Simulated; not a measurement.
Input and command of a calculation (plane waves; scalar-relativistic PAW potentials unless the input names others):

```yaml
crystal:
  lattice:
    - [3.2188796041, 0.0, 0.0]
    - [0.0, 3.2188796041, 0.0]
    - [0.0, 0.0, 24.1043663836]
  atoms:
    - { symbol: Zr, position: [0.5, 0.5, 0.3159562076] }
    - { symbol: "N", position: [0.0, 0.0, 0.3086742363] }
    - { symbol: Zr, position: [0.0, 0.0, 0.4056561888] }
    - { symbol: "N", position: [0.5, 0.5, 0.4057824033] }
    - { symbol: Zr, position: [0.5, 0.5, 0.5000000082] }
    - { symbol: "N", position: [0.0, 0.0, 0.5000000037] }
    - { symbol: Zr, position: [0.0, 0.0, 0.5943438075] }
    - { symbol: "N", position: [0.5, 0.5, 0.5942175968] }
    - { symbol: Zr, position: [0.5, 0.5, 0.6840437841] }
    - { symbol: "N", position: [0.0, 0.0, 0.6913257638] }
basis:
  ecutwfc: 420
kpoints:
  mp_grid: { grid: [11, 11, 1] }
hamiltonian:
  xc: pbesol
scf:
  occupations: { method: methfessel_paxton, width: 2.0 }
  max_iter: 80
output:
  forces: true
  eigenvalues: true
efield:
  axis: 3
  dipole_correction: true
  ramp_width: 0.04
```

```bash
dft run input.yaml --threads 1 --pin off --max-ram 2560MiB --backend cpu --events-out ev --progress --plain --runs-dir out
```

Abridged log:
```
Basis set: ecut = 420 eV, 4849 PW (Γ), exchange–correlation on 48×48×324 points (8 copies of the dense FFT grid, shifted against one another)
Bands: 76, of which v1, the nominal top of the filled ones, is band 43 counted from 1 (42 counted from 0)
Symmetry: 8 space group operations
k-points: 21 of 121
SCF iter   1: F=—  HF=-22552.576508 eV  |F-HF|=—  |Δ(HF+E_count)|=         —  Δρ=7.45e-3  dr2=1.51e-1  ethr=1.77e-3  p= 0.000 e·Å  D=-7.28e-9 V/Å  ΔV_dip=0.00 eV  dr2_dipole=5.79e-8  V_vac-E_F(+/−)=2.85/2.85 eV  ⟨swp⟩=6.7  Hψ=7009  notcnv=0
efield: sawtooth ramp at fractional position 0.9800 (placed from the atoms, in the widest stretch of the axis that holds none; the zero of the levels goes with the place), width 0.0400; the density the first Hamiltonian is built on has a dipole p =  0.000 e·Å; the dipole correction subtracts the counter field D = -7.28e-9 V/Å, which shifts the + side's vacuum level by +0.00 eV against the − side's; the planar-averaged density in the ramp window peaks in size at 7.9e-5 e/Å³
SCF iter   2: F=—  HF=-22552.573019 eV  |F-HF|=—  |Δ(HF+E_count)|=   3.49e-3  S|Δr|=    0.00e0  Δρ=7.08e-3  dr2=1.21e-1  ethr=1.78e-4  p= 0.000 e·Å  D=-1.12e-5 V/Å  ΔV_dip=0.00 eV  dr2_dipole=8.16e-8  V_vac-E_F(+/−)=2.37/2.37 eV  ⟨swp⟩=2.6  Hψ=2895  notcnv=0
SCF iter   3: F=—  HF=-22552.545598 eV  |F-HF|=—  |Δ(HF+E_count)|=   2.74e-2  S|Δr|=    0.00e0  Δρ=9.61e-4  dr2=2.63e-3  ethr=1.43e-4  p= 0.000 e·Å  D=-8.03e-6 V/Å  ΔV_dip=0.00 eV  dr2_dipole=1.18e-8  V_vac-E_F(+/−)=2.34/2.33 eV  ⟨swp⟩=2.0  Hψ=2005  notcnv=0
SCF iter   4: F=—  HF=-22552.545606 eV  |F-HF|=—  |Δ(HF+E_count)|=   7.67e-6  S|Δr|=    0.00e0  Δρ=3.05e-4  dr2=4.30e-4  ethr=3.09e-6  p= 0.000 e·Å  D=-5.38e-6 V/Å  ΔV_dip=0.00 eV  dr2_dipole=4.61e-11  V_vac-E_F(+/−)=2.25/2.24 eV  ⟨swp⟩=2.6  Hψ=2765  notcnv=0
SCF iter   5: F=—  HF=-22552.545568 eV  |F-HF|=—  |Δ(HF+E_count)|=   3.79e-5  S|Δr|=    0.00e0  Δρ=9.32e-5  dr2=3.83e-5  ethr=5.05e-7  p= 0.000 e·Å  D=-2.94e-6 V/Å  ΔV_dip=0.00 eV  dr2_dipole=4.26e-10  V_vac-E_F(+/−)=2.19/2.18 eV  ⟨swp⟩=2.0  Hψ=2419  notcnv=0
SCF iter   6: F=—  HF=-22552.546006 eV  |F-HF|=—  |Δ(HF+E_count)|=   4.38e-4  S|Δr|=    0.00e0  Δρ=3.18e-5  dr2=4.44e-6  ethr=4.50e-8  p= 0.000 e·Å  D=-1.19e-6 V/Å  ΔV_dip=0.00 eV  dr2_dipole=3.02e-11  V_vac-E_F(+/−)=2.16/2.15 eV  ⟨swp⟩=3.0  Hψ=2767  notcnv=0
SCF iter   7: F=—  HF=-22552.546007 eV  |F-HF|=—  |Δ(HF+E_count)|=   7.74e-7  S|Δr|=    0.00e0  Δρ=1.57e-5  dr2=8.30e-7  ethr=5.22e-9  p= 0.000 e·Å  D=-2.63e-7 V/Å  ΔV_dip=0.00 eV  dr2_dipole=7.36e-13  V_vac-E_F(+/−)=2.15/2.14 eV  ⟨swp⟩=3.0  Hψ=3073  notcnv=0
SCF iter   8: F=-22552.546007 eV  HF=-22552.546007 eV  |F-HF|=4.30e-9  |Δ(HF+E_count)|=   6.06e-8  S|Δr|=    0.00e0  Δρ=3.57e-6  dr2=1.79e-8  ethr=1.18e-10  p= 0.000 e·Å  D=-5.43e-8 V/Å  ΔV_dip=0.00 eV  dr2_dipole=4.12e-12  V_vac-E_F(+/−)=2.14/2.13 eV  ⟨swp⟩=9.1  Hψ=7808  notcnv=0
SCF 1 converged in 8 iterations: F = -22552.546007 eV  dr2 = 1.79e-8
SCF converged after 8 iterations
Stability not checked: this state was not tested for a lower state beside it, because cold or Methfessel-Paxton smearing, or corrected tetrahedra, fill the levels in a way that the test cannot read (fill_not_monotonic; see scf.lower_state_search)
Free energy (F): -22552.546007 eV
Harris-Foulkes:  -22552.546007 eV  (|F-HF|=4.30e-9)
Internal energy: -22553.740643 eV  (E = F + TS)
E sigma→0 (E₀):  -22552.844666 eV
Entropy (-TS):   1.194636 eV (119.464 meV/atom)
Fermi energy:    7.206529 eV
Dipole field:    D = -0.000002 V/Å  (p = -0.000003 e·Å, saw-weighted, corrected)
Work function:   Φ+ = 2.1428 eV (in doubt: plateau slope 8.2e-2 eV/Å)   Φ− = 2.1342 eV (in doubt: plateau slope 7.5e-2 eV/Å)
Levels:          The Fermi level and band energies are counted from a zero that moves with the ramp; work functions are not
Vacuum region:   at the solve's end the planar-averaged density reaches -2.89e-4 e/Å³ inside the ramp window [0.9385, 0.0615] (bound 1e-5 e/Å³)
--- Forces (eV/Å), atoms counted from 1 ---
  atom   1  Zr     0.00000000     0.00000000    -0.04333833
  atom   2  N      0.00000000     0.00000000     0.17953196
  atom   3  Zr     0.00000000     0.00000000     0.05702495
  atom   4  N      0.00000000     0.00000000    -0.20738244
  atom   5  Zr     0.00000000     0.00000000    -0.00000151
  atom   6  N      0.00000000     0.00000000    -0.00000068
  atom   7  Zr     0.00000000     0.00000000    -0.05702279
  atom   8  N      0.00000000     0.00000000     0.20738207
  atom   9  Zr     0.00000000     0.00000000     0.04333949
  atom  10  N      0.00000000     0.00000000    -0.17953275
```

Question: Find the fault.

Answer: The fault is a smearing of electronvolts (scf.occupations: {"method": "gaussian", "width": 0.1} → {"method": "methfessel_paxton", "width": 2.0}, the first being the value of the sound run). Setting it back cures it. The log, from which this was withheld above, says: «WARN: efield: at this solve's end the planar-averaged density reaches -2.89e-4 e/Å³ inside the ramp window [0.9385, 0.0615] (bound 1e-5 e/Å³); the window's nearer edge stands 5.96 Å from this solve's nearest atom along the axis. Its work functions, free energy, forces, stress, dipole, levels and responses can be off …» The run converged all the same, with an energy at zero smearing 8.07 meV/atom below the reference's, largest force 0.207 eV/Å, no gap on the mesh, so convergence alone doesn't show that an input is right. A reference run on usual settings, whose relaxation ended at this geometry, converged, and the end of its own relaxation has largest force 0.018 eV/Å, no gap on the mesh.

Time: 29 s on 1 thread of Intel(R) Xeon(R) Platinum 8375C CPU @ 2.90GHz (Ice Lake), on a shared host, peak memory 0.65 GiB.